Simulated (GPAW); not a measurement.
Crystal: Pt.

```
Pt
1.0
     0.00000    1.96090    1.96090
     1.96090    0.00000    1.96090
     1.96090    1.96090    0.00000
Pt
1
Direct
  0.00000 0.00000 0.00000
```

```yaml
Program: GPAW 26.7.0
Task: relaxation of cell and atoms
Functional: PBEsol
Dispersion: D3(BJ)+ATM
Potentials_or_basis: PAW data sets generated in the run's folder for this functional
Cutoff: 600 eV
Basis: pw
k_mesh: 12 × 12 × 12
Occupations: fermi-dirac, width 0.05 eV
Spin: no spin polarisation
```

At the start: pressure -6.6 GPa; volume 15.08 Å³/atom.

Problem. How do energy, volume and symmetry change on relaxing?

Solution. Over 3 steps the energy falls by 7.2 meV/atom and the volume is 14.74 Å³/atom (-2.2 %); space group Fm-3m (No. 225, to 0.05 Å).

The path:
```tsv
step	energy change (eV)	largest force (eV/Å)	pressure (GPa)	volume (Å³)
1	0.0000	0.0000	-6.56	15.08
2	-0.0070	0.0000	1.11	14.69
3	-0.0072	0.0000	-0.04	14.74
```

Final structure:
```
Pt
1.0
     0.00000    1.94611    1.94611
     1.94611    0.00000    1.94611
     1.94611    1.94611    0.00000
Pt
1
Direct
  0.00000 0.00000 0.00000
```

Caveat: the real-space grid changes only in steps as the cell moves; pairwise dispersion overbinds metals, which lowers pressure and volume.

Time and hardware: the GPAW run behind this took 28 s (wall time) on one thread of Arm Neoverse V2. The host was shared with other jobs.
